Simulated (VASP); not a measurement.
Crystal: Ti2O.

```
Ti O
1.0
     2.91940    0.00000    0.00000
    -1.45970    2.52827    0.00000
     0.00000    0.00000    4.71300
Ti O
2 1
Direct
  0.66667 0.33333 0.27874
  0.33333 0.66667 0.72126
  0.00000 0.00000 0.00000
```

```yaml
Program: VASP 6.6.1
Task: relaxation of cell and atoms
Functional: PBE
Potentials_or_basis: VASP PAW PBE potentials, release 64 (Ti_sv, O)
Cutoff: 520 eV
k_mesh: 10 × 10 × 6
Occupations: gaussian, width 0.1 eV
Spin: no spin polarisation
```

At the start: pressure 12.1 GPa; volume 11.60 Å³/atom.

**Question.** Where does the relaxation end?

**Answer.** Over 10 steps the energy falls by 43.6 meV/atom and the volume is 12.31 Å³/atom (+6.2 %); space group P-3m1 (No. 164, to 0.05 Å).

The path:
```csv
step,energy change (eV),largest force (eV/Å),pressure (GPa),volume (Å³)
1,0.0000,1.0569,12.09,34.79
2,-0.0409,0.0765,-10.44,39.37
3,-0.1184,0.4106,-1.65,37.21
4,-0.1184,0.4206,-1.42,37.16
5,-0.1292,0.0537,0.44,36.83
6,-0.1292,0.0295,0.57,36.81
7,-0.1307,0.0034,-0.15,36.97
8,-0.1308,0.0016,-0.31,37.01
9,-0.1309,0.0020,0.18,36.91
10,-0.1309,0.0022,0.01,36.94
```

Final structure:
```cif
data_structure
_symmetry_space_group_name_H-M 'P 1'
_symmetry_Int_Tables_number 1
_cell_length_a 2.9770
_cell_length_b 2.9770
_cell_length_c 4.8135
_cell_angle_alpha 90.000
_cell_angle_beta 90.000
_cell_angle_gamma 120.000
_cell_volume 36.94
loop_
_atom_site_label
_atom_site_type_symbol
_atom_site_fract_x
_atom_site_fract_y
_atom_site_fract_z
_atom_site_occupancy
Ti1 Ti 0.66667 0.33333 0.26700 1
Ti2 Ti 0.33333 0.66667 0.73300 1
O1 O 0.00000 0.00000 0.00000 1
```

Timing: the PBE cell relaxation behind this (3 atoms in its input) took 1.8 min on one MPI rank of Intel Xeon 6975P-C (Granite Rapids). Command: `mpirun -np 1 vasp_std > vasp.out`. The host was shared with other jobs.
